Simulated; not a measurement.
**KHgF3: the gap against volume**

KHgF3, Pm-3m, a = 4.519 Å. The structure is a COD entry; whether it is the stable form wasn't checked. The program: r2SCAN, PAW, 500 eV, Γ-centred 6×6×6 mesh on 5 atoms, Gaussian smearing 0.02 eV; no spin polarisation. Shape and atoms are relaxed at each volume; x = ln(V/V0) with V0 = 18.452 Å³/atom. The gap is read at the mesh points alone.

```
      x gap y (eV)
-0.1278       0.926
-0.0943       0.973
-0.0619       1.014
-0.0305       1.048
 0.0000       1.077
 0.0296       1.101
 0.0583           ?
 0.0953       1.136
```

Fit a straight line to the other rows, give the volume deformation potential of the gap and its pressure coefficient, and predict the missing gap. B0 = 60.1 GPa.

Means x = -0.02709, y = 1.0393; Σ(Δx)² = 0.03481, ΣΔxΔy = 0.03307; the slope is their ratio. y = 1.065 + 0.9501 x. The slope is the deformation potential a = dE_g/d ln V = 0.95 eV, and dE_g/dP = −a/B0 = -15.8 meV/GPa. With a term in x² added, the coefficient of x becomes 0.8618, 9 % less, which shows how far this figure hangs on the form. At x = 0.0583 the fit asked for gives 1.120 eV. The run gave 1.119 eV, so the fit is 0.001 eV too high, within the rms miss on the fitted rows (0.013 eV): the form describes this series only roughly.

Spin-orbit coupling is left out, which matters for the bands of heavy elements. Semilocal functionals give gaps under the measured ones; changes of the gap mostly carry over better.

Symmetry holds off the tilts and polar distortions that many cubic perovskites undergo.

Cost: 8 runs of about 3 core-minutes in all, on Intel Xeon 6975P-C (Granite Rapids) (shared hosts).